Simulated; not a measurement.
In$_{2}$Au: strain energy, fitted

In$_{2}$Au, Fm-3m, a = 6.540 Å. The structure is a COD entry; whether it is the stable form wasn't checked. The program: PBEsol, PAW, 420 eV, Γ-centred 8×8×6 mesh on 6 atoms, Gaussian smearing 0.10 eV; no spin polarisation. Series: biaxial strain in the a-b plane, c and atoms relaxed; x is the strain in per cent. The axes a, b, c are those of the computed cell (4.624, 4.624, 6.540 Å), along [1 1 0], [-1 1 0], [0 0 1] of the cell named above. y is the free energy over the unstrained cell, V0 = 23.310 Å³/atom.

| x (%) | y (meV/atom) |
| --- | --- |
| -4.0 | ? |
| -2.0 | 7.03 |
| 0.0 | 0.00 |
| 2.0 | 6.07 |
| 4.0 | 21.71 |

Question: Fit y = c2 x² + c3 x³ to the other rows, turn c2 into a modulus, and predict the missing energy.

Answer: Least squares on the rows shown. y = 1.6296 x² − 0.067927 x³. In eV per unit strain² c2 is 16.30; M is the biaxial modulus (E = M V0 ε²): 16.30 × 160.2 / (23.310) = 112 GPa. At x = -4.0 the fit asked for gives 30.42 meV/atom. The run gave 26.69 meV/atom, so the fit is 3.73 meV/atom too high, 14 % of the span of the series, against an rms of 0.06 meV/atom on the fitted rows. The row lies outside the fitted range. With a term in x⁴ added, a fit to the same known rows (none to spare) predicts 29.39 meV/atom, which recovers part of the miss; the known rows don't hold the rest.

Spin–orbit coupling is left out, which can shift energies with elements as heavy as these.

Wall time of the runs with 6 atoms in the input, where recorded: PBEsol single point, 21 s; PBEsol cell relaxation (4 runs), 2.2 to 2.7 min each. They ran on one thread (processor not recorded). Launch command of the longest: `dft run input.yaml --threads 1 --pin off --max-ram 1331MiB --backend cpu --events-out ev --progress --plain --runs-dir out`. Each time covers all that its run computed. The program was a development build.
